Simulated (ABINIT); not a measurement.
# TaP (I4_1md) in ABINIT: equation of state

Aim: energy against volume of TaP in PBE, for its equilibrium volume and stiffness.

Everything below comes from runs of ABINIT 10.8.3 (patched build). Logs are shortened: lines on timing, memory, paths and dates and some standing lists are left out, and cuts for length are marked. The log counts tension as positive stress, the text compression.

## (1) The structure

Symmetry: I4_1md, No. 109, tetragonal system. The conventional cell has a = 3.325 Å, b = 3.325 Å, c = 11.401 Å, α = 90.00°, β = 90.00°, γ = 90.00°. Ta (site symmetry 2mm) is surrounded by 6 P at 2.53 to 2.54 Å. Around P (site symmetry 2mm) lie 6 Ta at 2.53 to 2.54 Å.

The cell is a database's computed one.

## (2) Equation of state, PBE

run.abi

```
ndtset 7
scalecart1 3*0.9795861087
scalecart2 3*0.9864848297
scalecart3 3*0.9932883884
scalecart4 3*1.0000000000
scalecart5 3*1.0066227096
scalecart6 3*1.0131594038
scalecart7 3*1.0196128224

pp_dirpath "./"
pseudos "Ta.GGA_PBE-JTH.xml, P.GGA_PBE-JTH.xml"

acell 3*1.0 Angstrom
rprim
    -1.6624996000     1.6624996000     5.7006965200
     1.6624996000    -1.6624996000     5.7006965200
     1.6624996000     1.6624996000    -5.7006965200
ntypat 2
znucl 73 15
natom 4
typat 1 1 2 2
xred
     0.7495844200     0.7495844200     0.0000000000
     0.4995844200     0.9995844200     0.5000000000
     0.1664175700     0.1664175700     0.0000000000
     0.9164175700     0.4164175700     0.5000000000

ecut 20.0
pawecutdg 40.0
pawxcdev 0

kptopt 1
ngkpt 11 11 11
nshiftk 1
shiftk 0.0 0.0 0.0

ixc 11

nband 22
occopt 3
tsmear 0.05 eV

nstep 100
tolvrs 1.0e-9

iomode 3
prtwf 0
prtden 0
prteig 0
prtebands 0
```

Potentials or basis: JTH PAW PBE v2.0.

Run with:

```bash
$ mpirun --bind-to none -np 4 abinit run.abi > log 2>&1
```

run.abo:

```text
.Version 10.8.3 of ABINIT
 DATASET    1 : space group I4_1 m d (#109); Bravais tI (body-center tetrag.)
================================================================================
 Values of the parameters that define the memory need for DATASET  1.
     intxc =       0    ionmov =       0      iscf =      17    lmnmax =      18
     lnmax =       6     mgfft =      48  mpssoang =       3    mqgrid =    3001
     natom =       4  nloc_mem =       2    nspden =       1   nspinor =       1
    nsppol =       1      nsym =       8    n1xccc =       1    ntypat =       2
    occopt =       3   xclevel =       2
       mpw =        1724          nfft =      110592          nkpt =         126
Pmy_natom=         1
 PAW method is used; the additional fine FFT grid is defined by:
   mgfftf=        72    nfftf =    373248
================================================================================
================================================================================
[... 77 lines left out ...]
================================================================================
 Values of the parameters that define the memory need for DATASET  7.
     intxc =       0    ionmov =       0      iscf =      17    lmnmax =      18
     lnmax =       6     mgfft =      48  mpssoang =       3    mqgrid =    3001
     natom =       4  nloc_mem =       2    nspden =       1   nspinor =       1
    nsppol =       1      nsym =       8    n1xccc =       1    ntypat =       2
    occopt =       3   xclevel =       2
       mpw =        1962          nfft =      110592          nkpt =         126
Pmy_natom=         1
 PAW method is used; the additional fine FFT grid is defined by:
   mgfftf=        72    nfftf =    373248
================================================================================
================================================================================

--------------------------------------------------------------------------------
------------- Echo of variables that govern the present computation ------------
--------------------------------------------------------------------------------
 -outvars: echo values of preprocessed input variables --------
            acell      1.8897261259E+00  1.8897261259E+00  1.8897261259E+00 Bohr
              amu      1.80947900E+02  3.09737620E+01
             ecut      2.00000000E+01 Hartree
                       outvar_i_n : Printing only first  50 k-points.
              ixc          11
           jdtset        1    2    3    4    5    6    7
                       outvar_i_n : Printing only first  50 k-points.
         kptrlatt       11    0    0      0   11    0      0    0   11
          kptrlen1     6.77057753E+01
          kptrlen2     6.81825922E+01
          kptrlen3     6.86528319E+01
          kptrlen4     6.91167164E+01
          kptrlen5     6.95744564E+01
          kptrlen6     7.00262512E+01
          kptrlen7     7.04722903E+01
            natom           4
            nband          22
           ndtset           7
            ngfft          48      48      48
          ngfftdg          72      72      72
             nkpt         126
            nstep         100
             nsym           8
           ntypat           2
                       prtocc : prtvol=0, do not print more k-points.
           occopt           3
        pawecutdg      4.00000000E+01 Hartree
         pawxcdev           0
           prtden           0
        prtebands           0
           prteig           0
            prtwf           0
            rprim1    -1.6285615139E+00  1.6285615139E+00  5.5843231209E+00
                       1.6285615139E+00 -1.6285615139E+00  5.5843231209E+00
                       1.6285615139E+00  1.6285615139E+00 -5.5843231209E+00
            rprim2    -1.6400306348E+00  1.6400306348E+00  5.6236506357E+00
                       1.6400306348E+00 -1.6400306348E+00  5.6236506357E+00
                       1.6400306348E+00  1.6400306348E+00 -5.6236506357E+00
            rprim3    -1.6513415484E+00  1.6513415484E+00  5.6624356591E+00
                       1.6513415484E+00 -1.6513415484E+00  5.6624356591E+00
                       1.6513415484E+00  1.6513415484E+00 -5.6624356591E+00
            rprim4    -1.6624996000E+00  1.6624996000E+00  5.7006965200E+00
                       1.6624996000E+00 -1.6624996000E+00  5.7006965200E+00
[... 30 lines left out ...]
                      -7.2347418226E-17  7.6383502745E-17  1.8973921243E+00
                       1.1750094465E-16  1.6624996000E+00  4.7477403843E+00
           xangst5     2.5350636760E-16 -2.8384669231E-16  8.6029062958E+00
[... 24 lines left out ...]
                       3.1416689284E+00  0.0000000000E+00  1.0763801267E+01
                      -1.3671680636E-16  1.4434390072E-16  3.5855514684E+00
                       2.2204460493E-16  3.1416689284E+00  8.9719290433E+00
            xcart5     4.7905760594E-16 -5.3639251021E-16  1.6257136786E+01
                       3.1624752894E+00 -1.7555264406E-16  1.0835086797E+01
                      -2.9646630153E-17  1.6917529615E-17  3.6092975346E+00
                       0.0000000000E+00  3.1624752894E+00  9.0313475239E+00
            xcart6    -4.1271860808E-17  1.8165807066E-16  1.6362705566E+01
                       3.1830114185E+00 -6.6613381478E-16  1.0905446474E+01
                      -9.7517267654E-17  1.2868484703E-16  3.6327351881E+00
                       0.0000000000E+00  3.1830114185E+00  9.0899942804E+00
            xcart7     8.3680725668E-17 -8.8981826538E-17  1.6466929431E+01
                       3.2032859232E+00 -6.6613381478E-16  1.0974909789E+01
                       8.7896972464E-19 -2.0558836273E-18  3.6558742526E+00
                      -2.2204460493E-16  3.2032859232E+00  9.1478938942E+00
             xred      7.4958442000E-01  7.4958442000E-01 -7.8853822025E-18
                       4.9958442000E-01  9.9958442000E-01  5.0000000000E-01
                       1.6641757000E-01  1.6641757000E-01 -1.7506582443E-18
                       9.1641757000E-01  4.1641757000E-01  5.0000000000E-01
            znucl       73.00000   15.00000

================================================================================

 chkinp: Checking input parameters for consistency, jdtset=   1.

 chkinp: Checking input parameters for consistency, jdtset=   2.
[... 40 lines left out ...]
 getcut: wavevector=  0.0000  0.0000  0.0000  ngfft=  72  72  72
         ecut(hartree)=     40.000   => boxcut(ratio)=   2.21580

 getcut : COMMENT -
  Note that boxcut > 2.2 ; recall that boxcut=Gcut(box)/Gcut(sphere) = 2
  is sufficient for exact treatment of convolution.
  Such a large boxcut is a waste : you could raise ecut
  e.g. ecut=   49.097661 Hartrees makes boxcut=2

--- Pseudopotential description ------------------------------------------------
- pspini: atom type   1  psp file is ./Ta.GGA_PBE-JTH.xml
 Pseudopotential format is: paw10
 basis_size (lnmax)=  6 (lmn_size= 18), orbitals=   0   0   1   1   2   2
 Spheres core radius: rc_sph= 2.41973345
 Shapefunction is SIN type: shapef(r)=[sin(pi*r/rshp)/(pi*r/rshp)]**2
 Radius for shape functions =  2.11065461
 Compensation charge density is not taken into account in XC energy/potential

- pspini: atom type   2  psp file is ./P.GGA_PBE-JTH.xml
 Pseudopotential format is: paw10
 basis_size (lnmax)=  4 (lmn_size=  8), orbitals=   0   0   1   1
 Spheres core radius: rc_sph= 1.60765221
 Shapefunction is SIN type: shapef(r)=[sin(pi*r/rshp)/(pi*r/rshp)]**2
 Radius for shape functions =  1.60765221
 Compensation charge density is not taken into account in XC energy/potential

   5.56944071E+03                                ecore*ucvol(ha*bohr**3)
--------------------------------------------------------------------------------

================================================================================

--- !BeginCycle
iteration_state: {dtset: 1, }
solver: {iscf: 17, nstep: 100, nline: 4, wfoptalg: 10, }
tolerances: {tolvrs: 1.00E-09, }
...
[... 190 lines left out ...]
 getcut: wavevector=  0.0000  0.0000  0.0000  ngfft=  72  72  72
         ecut(hartree)=     40.000   => boxcut(ratio)=   2.20030

 getcut : COMMENT -
  Note that boxcut > 2.2 ; recall that boxcut=Gcut(box)/Gcut(sphere) = 2
  is sufficient for exact treatment of convolution.
  Such a large boxcut is a waste : you could raise ecut
  e.g. ecut=   48.413359 Hartrees makes boxcut=2

--------------------------------------------------------------------------------

================================================================================

--- !BeginCycle
iteration_state: {dtset: 2, }
solver: {iscf: 17, nstep: 100, nline: 4, wfoptalg: 10, }
tolerances: {tolvrs: 1.00E-09, }
...
[... 1154 lines left out ...]
-Cartesian components of stress tensor (GPa)         [Pressure= -9.4838E+00 GPa]
- sigma(1 1)=  9.78645436E+00  sigma(3 2)=  0.00000000E+00
- sigma(2 2)=  9.78645436E+00  sigma(3 1)=  0.00000000E+00
- sigma(3 3)=  8.87862264E+00  sigma(2 1)=  0.00000000E+00

== END DATASET(S) ==============================================================
================================================================================

 -outvars: echo values of variables after computation  --------
            acell      1.8897261259E+00  1.8897261259E+00  1.8897261259E+00 Bohr
           etotal1    -1.3140706593E+02
           etotal2    -1.3141115277E+02
           etotal3    -1.3141370928E+02
           etotal4    -1.3141488706E+02
           etotal5    -1.3141481938E+02
           etotal6    -1.3141363109E+02
           etotal7    -1.3141143395E+02
            fcart1     1.0260825514E-20  2.2710126001E-19 -7.6298154703E-04
                       2.2710126001E-19  2.2710126001E-19 -7.6298154703E-04
                      -1.1868104276E-19 -1.1868104276E-19  7.6298154703E-04
                      -1.1868104276E-19 -3.3552147726E-19  7.6298154703E-04
            fcart2     6.1870873595E-20  6.1870873595E-20 -5.7607075336E-04
                       6.1870873595E-20  6.1870873595E-20 -5.7607075336E-04
                      -6.1870873595E-20 -6.1870873595E-20  5.7607075336E-04
                      -6.1870873595E-20 -6.1870873595E-20  5.7607075336E-04
            fcart3     8.2935749204E-20 -5.2589522357E-20 -3.9942586394E-04
                       8.2935749204E-20 -5.2589522357E-20 -3.9942586394E-04
[... 66 lines left out ...]
                       1.6624996000E+00  0.0000000000E+00  5.6959583291E+00
                      -7.2347418226E-17  7.6383502745E-17  1.8973921243E+00
                       1.1750094465E-16  1.6624996000E+00  4.7477403843E+00
           xangst5     2.5350636760E-16 -2.8384669231E-16  8.6029062958E+00
                       1.6735098521E+00 -9.2898458485E-17  5.7336810070E+00
                      -1.5688321046E-17  8.9523711308E-18  1.9099580014E+00
                       0.0000000000E+00  1.6735098521E+00  4.7791832902E+00
           xangst6    -2.1840128176E-17  9.6129311106E-17  8.6587708885E+00
                       1.6843771036E+00 -3.5250283395E-16  5.7709137448E+00
                      -5.1603915677E-17  6.8097088388E-17  1.9223606735E+00
                       0.0000000000E+00  1.6843771036E+00  4.8102178172E+00
           xangst7     4.4281932985E-17 -4.7087154756E-17  8.7139237824E+00
                       1.6951059094E+00 -3.5250283395E-16  5.8076721482E+00
                       4.6513074704E-19 -1.0879267631E-18  1.9346053391E+00
                      -1.1750094465E-16  1.6951059094E+00  4.8408569733E+00
             xred      7.4958442000E-01  7.4958442000E-01 -7.8853822025E-18
                       4.9958442000E-01  9.9958442000E-01  5.0000000000E-01
                       1.6641757000E-01  1.6641757000E-01 -1.7506582443E-18
                       9.1641757000E-01  4.1641757000E-01  5.0000000000E-01
 Calculation completed.
```

Run time: 12 min. Hardware: 4 MPI ranks of Arm Neoverse V1, shared host; peak memory 1.1 GiB.

Results:

- Equilibrium volume: 15.89 Å³/atom
- Bulk modulus at fixed shape and positions: 207 GPa
- Pressure derivative of the bulk modulus: 4.2

Energy against volume, from the lowest point:
```csv
volume (Å³/atom),energy (meV/atom)
14.811,53.21
15.126,25.40
15.441,8.01
15.756,0.00
16.071,0.46
16.386,8.54
16.702,23.49
```

Caveat: pressures at fixed basis lie under the slope of the energies; the cell was scaled at fixed shape and fractional positions, which overstates the stiffness of a crystal with free parameters, most of all of layers and chains. The run has no spin-orbit coupling, so splittings on Ta are missing.
